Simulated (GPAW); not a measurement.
A run of GPAW 26.7.0 is set up as follows.

The input run.py:

```python
from ase import Atoms
from ase.dft.bandgap import bandgap
from ase.io import write
from ase.units import GPa
from gpaw import GPAW, PW, setup_paths

setup_paths.insert(0, '.')

atoms = Atoms(['Co', 'Al'],
              cell=[[2.81940321, 0.0, 0.0],
                    [0.0, 2.81940321, 0.0],
                    [0.0, 0.0, 2.81940321]],
              scaled_positions=[[0.5, 0.5, 0.5],
                                [0.0, 0.0, 0.0]],
              pbc=True)
atoms.set_initial_magnetic_moments([2.0, 0.0])

calc = GPAW(mode=PW(600),
            xc='PBEsol',
            kpts={'size': (9, 9, 9), 'gamma': True},
            occupations={'name': 'fermi-dirac', 'width': 0.05},
            setups={'Co': ':d,8.0'},
            nbands=15,
            convergence={'density': 1e-05, 'energy': 1e-05},
            maxiter=150,
            txt='gpaw.txt')
atoms.calc = calc
energy = atoms.get_potential_energy()
forces = atoms.get_forces()
stress = atoms.get_stress()
calc.write('gs.gpw')
write('result.traj', atoms)
print(f'Energy: {energy:.6f} eV')
print('Forces (eV/A):')
print(forces.round(4))
print('Stress (GPa):', (stress / GPa).round(3))
print('Moments:', calc.get_magnetic_moments().round(3))
print('Fermi level:', round(calc.get_fermi_level(), 4), 'eV')
print(f'Gap: {bandgap(calc)[0]:.4f} eV, direct: {bandgap(calc, direct=True)[0]:.4f} eV')

path = atoms.cell.bandpath('GXMGRX,MR', npoints=100, eps=1e-4)
bs_calc = calc.fixed_density(kpts=path, symmetry='off', nbands=24,
                             convergence={'bands': 'CBM+6.0', 'eigenstates': 1e-6}, txt='bands.txt')
bs = bs_calc.band_structure()
bs.write('bs.json')
print(f'Gap on the path: {bandgap(bs_calc)[0]:.4f} eV')
```

Potentials or basis: PAW data sets generated in the run's folder for this functional, pw.

Command:

```bash
$ gpaw-setup -f PBEsol Al Co
$ OMP_NUM_THREADS=1 python run.py
```

Q: Predict the band gap along the path.

A: None (metal or under the smearing width).

Q: Predict the pressure.

A: 32.7 GPa.

Levels at the corners of the path, in eV from the Fermi level:
Spin up:
| point | band 4 | band 5 | band 6 | band 7 | band 8 | band 9 | band 10 | band 11 |
| --- | --- | --- | --- | --- | --- | --- | --- | --- |
| Γ | -4.49 | -4.49 | -4.49 | 5.45 | 5.45 | 5.45 | 7.27 | 7.27 |
| X | -5.18 | -5.18 | -4.40 | -4.04 | 7.81 | 10.07 | 10.07 | 10.91 |
| M | -5.05 | -5.05 | -3.50 | -3.50 | 0.50 | 1.47 | 12.52 | 14.95 |
| Γ | -4.49 | -4.49 | -4.49 | 5.45 | 5.45 | 5.45 | 7.27 | 7.27 |
| R | -5.28 | -5.28 | 1.55 | 1.55 | 1.55 | 3.73 | 3.73 | 3.73 |
| X | -5.18 | -5.18 | -4.40 | -4.04 | 7.81 | 10.07 | 10.07 | 10.91 |
| M | -5.05 | -5.05 | -3.50 | -3.50 | 0.50 | 1.47 | 12.52 | 14.95 |
| R | -5.28 | -5.28 | 1.55 | 1.55 | 1.55 | 3.73 | 3.73 | 3.73 |
Spin down:
| point | band 2 | band 3 | band 4 | band 5 | band 6 | band 7 | band 8 | band 9 |
| --- | --- | --- | --- | --- | --- | --- | --- | --- |
| Γ | -3.01 | -3.01 | -3.01 | -0.14 | -0.14 | 5.35 | 5.35 | 5.35 |
| X | -7.26 | -3.85 | -3.85 | -2.89 | 1.45 | 5.24 | 7.56 | 10.06 |
| M | -3.67 | -3.67 | -3.57 | -3.57 | -1.92 | 2.20 | 5.22 | 5.77 |
| Γ | -3.01 | -3.01 | -3.01 | -0.14 | -0.14 | 5.35 | 5.35 | 5.35 |
| R | -5.86 | -5.86 | 1.67 | 1.67 | 1.67 | 3.58 | 4.21 | 4.21 |
| X | -7.26 | -3.85 | -3.85 | -2.89 | 1.45 | 5.24 | 7.56 | 10.06 |
| M | -3.67 | -3.67 | -3.57 | -3.57 | -1.92 | 2.20 | 5.22 | 5.77 |
| R | -5.86 | -5.86 | 1.67 | 1.67 | 1.67 | 3.58 | 4.21 | 4.21 |

Caveat: the pressure on the cell as given is tens of GPa; the U is typed as a test and isn't derived for this compound. The state reached can hang on the start; a lower one may exist.

Timing: the PBEsol+U band structure behind this (2 atoms in its input) took 44 s (wall time) on one thread of Arm Neoverse V1. The host was shared with other jobs, which can slow a run.
